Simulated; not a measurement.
**BeH4NF3, one structure, two calculations**

Cell: a Materials Project structure (computed, not necessarily an observed phase), atoms as given.

Space group Pc (No. 7); a = 5.8305, b = 4.4870, c = 14.2266 Å, β = 113.77°.

| site | Wyckoff | site symmetry | x | y | z |
| --- | --- | --- | --- | --- | --- |
| Be1 | 2a | 1 | 0.9473 | 0.8197 | 0.6776 |
| Be3 | 2a | 1 | 0.0348 | 0.3183 | 0.8175 |
| H5 | 2a | 1 | 0.5666 | 0.2684 | 0.6378 |
| H7 | 2a | 1 | 0.3056 | 0.4702 | 0.6191 |
| H9 | 2a | 1 | 0.2981 | 0.0820 | 0.6199 |
| H11 | 2a | 1 | 0.3282 | 0.2720 | 0.5234 |
| H13 | 2a | 1 | 0.4317 | 0.7659 | 0.8604 |
| H15 | 2a | 1 | 0.6983 | 0.5707 | 0.8815 |
| H17 | 2a | 1 | 0.6960 | 0.9595 | 0.8802 |
| H19 | 2a | 1 | 0.6643 | 0.7707 | 0.9761 |
| N21 | 2a | 1 | 0.3745 | 0.2728 | 0.6009 |
| N23 | 2a | 1 | 0.6233 | 0.7659 | 0.8991 |
| F25 | 2a | 1 | 0.9535 | 0.1683 | 0.7059 |
| F27 | 2a | 1 | 0.6866 | 0.7436 | 0.6049 |
| F29 | 2a | 1 | 0.1616 | 0.7729 | 0.6399 |
| F31 | 2a | 1 | 0.0328 | 0.6660 | 0.7890 |
| F33 | 2a | 1 | 0.2907 | 0.2391 | 0.8937 |
| F35 | 2a | 1 | 0.8151 | 0.2685 | 0.8520 |

One atom of each set is listed.

First run. Computed with an electronic-structure code: DFT, PBE, plane waves and PAW, scalar-relativistic, 420 eV cutoff, Γ-centred 4×5×2 k-points, Fermi–Dirac smearing 0.02 eV.

```json
{"site": "H5", "V_zz (10²¹ V/m²)": "3.11", "η": "0.05"}
{"site": "H7", "V_zz (10²¹ V/m²)": "2.43", "η": "0.03"}
{"site": "H9", "V_zz (10²¹ V/m²)": "2.37", "η": "0.03"}
{"site": "H15", "V_zz (10²¹ V/m²)": "2.26", "η": "0.03"}
{"site": "H17", "V_zz (10²¹ V/m²)": "2.39", "η": "0.03"}
{"site": "H19", "V_zz (10²¹ V/m²)": "3.41", "η": "0.05"}
{"site": "N21", "V_zz (10²¹ V/m²)": "1.54", "η": "0.71"}
{"site": "N23", "V_zz (10²¹ V/m²)": "1.58", "η": "0.79"}
{"site": "F25", "V_zz (10²¹ V/m²)": "7.55", "η": "0.43"}
{"site": "F27", "V_zz (10²¹ V/m²)": "4.96", "η": "0.20"}
{"site": "F29", "V_zz (10²¹ V/m²)": "5.71", "η": "0.75"}
{"site": "F31", "V_zz (10²¹ V/m²)": "7.82", "η": "0.38"}
{"site": "F33", "V_zz (10²¹ V/m²)": "4.97", "η": "0.23"}
{"site": "F35", "V_zz (10²¹ V/m²)": "5.54", "η": "0.87"}
```

Second run. The same atoms and settings, except that the functional is r2SCAN and the cutoff is 500 eV.

Problem. What does the second run give?

Solution. 

| site | V_zz | η | change of V_zz |
| --- | --- | --- | --- |
| H5 | 3.05 | 0.06 | -0.06 |
| H7 | 2.35 | 0.03 | -0.08 |
| H9 | 2.29 | 0.03 | -0.08 |
| H15 | 2.18 | 0.03 | -0.08 |
| H17 | 2.30 | 0.03 | -0.09 |
| H19 | 3.35 | 0.05 | -0.06 |
| N21 | 1.59 | 0.72 | +0.05 |
| N23 | 1.63 | 0.79 | +0.05 |
| F25 | 7.38 | 0.43 | -0.17 |
| F27 | 4.83 | 0.17 | -0.13 |
| F29 | 5.58 | 0.69 | -0.13 |
| F31 | 7.65 | 0.38 | -0.17 |
| F33 | 4.84 | 0.21 | -0.13 |
| F35 | 5.41 | 0.82 | -0.13 |

The largest change of V_zz is on F25, from 7.55 to 7.38. In per cent, |V_zz| changes by -4 to -2 on H, +4 on N, -3 to -2 on F (all sites that start above 0.5). The table leaves out 4 of the 18 sites, with |V_zz| up to 3.36; their tensors move by 0.07 at most along any direction. The statements above cover all sites.

The lattice is static: at room temperature ammonium may turn and average the couplings of its hydrogen.
For the second run: The largest force is 0.5 eV/Å, so the atoms aren't at the calculated equilibrium and relaxing them would move these values.

Run times: of two timed runs behind this (inputs of 36 atoms), the shorter took 1.7 min of wall time and the longer 3.7 min, on one thread of Arm Neoverse V1. Launch command: `dft run input.yaml --threads 1 --pin off --max-ram 2560MiB --backend cpu --events-out ev --progress --plain --runs-dir out`. The hosts were shared, and the program was a development build.
